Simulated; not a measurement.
Wanted: the native input for a run.

```yaml
Task: band structure
Functional: PBEsol
Potentials_or_basis: all-electron LAPW, non-relativistic
Cutoff: 162 eV (chosen from the basis error)
Basis_error_allowed: 0.002 eV/atom
k_mesh: 7 × 7 × 7
Occupations: fermi-dirac, width 0.05 eV
Spin: no spin polarisation
```

The system is TlBiTe2.

```
Bi Tl Te
1.0
     2.26333    1.30673    7.70588
    -2.26333    1.30673    7.70588
     0.00000   -2.61347    7.70588
Bi Tl Te
1 1 2
Direct
  0.50000 0.50000 0.50000
  0.00000 0.00000 0.00000
  0.25000 0.25000 0.25000
  0.75000 0.75000 0.75000
```

One way to write it, as run:

input.yaml

```yaml
crystal:
  lattice:
    - [2.2633308437, 1.3067346719, 7.7058774315]
    - [-2.2633308437, 1.3067346719, 7.7058774315]
    - [0.0, -2.6134693437, 7.7058774315]
  atoms:
    - { symbol: Bi, position: [0.5, 0.5, 0.5] }
    - { symbol: Tl, position: [0.0, 0.0, 0.0] }
    - { symbol: Te, position: [0.25, 0.25, 0.25] }
    - { symbol: Te, position: [0.75, 0.75, 0.75] }
kpoints:
  mp_grid: { grid: [7, 7, 7] }
  band_path:
    path:
      - [0.0, 0.0, 0.0]
      - [0.5, 0.0, 0.0]
      - [0.5, 0.1858374287, -0.1858374287]
    npoints: 12
scf:
  occupations: { method: fermi_dirac, width: 0.05 }
hamiltonian:
  xc: pbesol
  pseudopotentials:
    kind: all_electron
    lapw: { basis_error: 0.002 }
    relativity: none
output:
  forces: true
  stress: true
  eigenvalues: true
```

Potentials or basis: all-electron LAPW, non-relativistic.

The run is started by

```bash
$ dft run input.yaml --threads 2 --pin off --max-ram 8192MiB --backend cpu --events-out ev --progress --plain --runs-dir out
```

Results of the run:

- Pressure: -0.8 GPa
- Largest force: 0.126 eV/Å
- Band gap on the k mesh: none (metal or under the smearing width)
- Band gap along the path: 0.11 eV, direct

Caveat: relativity is left out, which matters for the heavier elements; spin-orbit coupling is left out, which moves the levels of the heavy elements; the cell's inner coordinates are idealised or old, which leaves forces on the atoms.

Wall time 60 s on 2 threads of Intel(R) Xeon(R) Processor @ 2.50GHz (Skylake/Cascade Lake) (shared host), peak memory 0.67 GiB.
